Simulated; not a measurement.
## CrSe2 (P-3m1): spiral energies by the generalised Bloch theorem

```
Cr Se
1.0
     3.52807    0.00000    0.00000
    -1.76403    3.05539    0.00000
     0.00000    0.00000    5.77303
Cr Se
1 2
Direct
  0.00000 0.00000 0.00000
  0.66667 0.33333 0.75285
  0.33333 0.66667 0.24715
```

The source of the geometry is a structure from the Materials Project; atoms and cell stay fixed.

Functional, mesh and filling: PBE, 9×9×5 k mesh, Fermi–Dirac smearing of 0.1 eV. PAW means the program on its default frozen-core files. Site moments are integrated in spheres about the atoms. Start moments (μB): Cr1 2.4, Se2 -0.2, Se3 -0.2.

Flat spirals without spin–orbit coupling: moments start in the xy plane and turn about z by q·R from cell to cell, and their directions inside a cell are free. q runs from Γ to K = (0.333, 0.333, 0.000) in reciprocal cell vectors. Energies count from each method's run at q = 0. Each q is a vector of the k mesh, and the mesh is shifted by q/2 where needed, so that both spin components are sampled on the same points as at q = 0. In the program a GGA is taken by the program's default for non-collinear spins.

| fraction of Γ–K | q (1/Å) | ΔF PAW (meV/cell) | largest moment, PAW (μB) |
| --- | --- | --- | --- |
| 0.000 | 0.000 | 0.0 | ? |
| 0.333 | 0.396 | +45.5 | 2.37 |
| 0.667 | 0.792 | ? | 2.29 |
| 1.000 | 1.187 | +64.2 | 2.27 |

Problem. Fill in "ΔF PAW (meV/cell)" for the row "0.667".

Solution. +65.0.

Problem. Give the missing entry: row "0.000", column "largest moment, PAW (μB)".

Solution. 2.40.

q = 0 is the lowest point of the line, so the state at q = 0 is stable against these spirals.

The runs typed with the search for lower states off end where their start leads. These are results for the start and cell typed. The real compound can order otherwise, in a larger cell, or not at all, since semilocal functionals at zero temperature often overstate magnetism.

Cost: 4 timed runs behind this (inputs of 3 atoms) needed 32 to 96 s of wall time each, on 2 threads of Arm Neoverse V2. Launch command: `dft run input.yaml --threads 2 --pin off --max-ram 6144MiB --backend cpu --events-out ev --progress --plain --runs-dir out`. The hosts were shared, and the program was a development build.
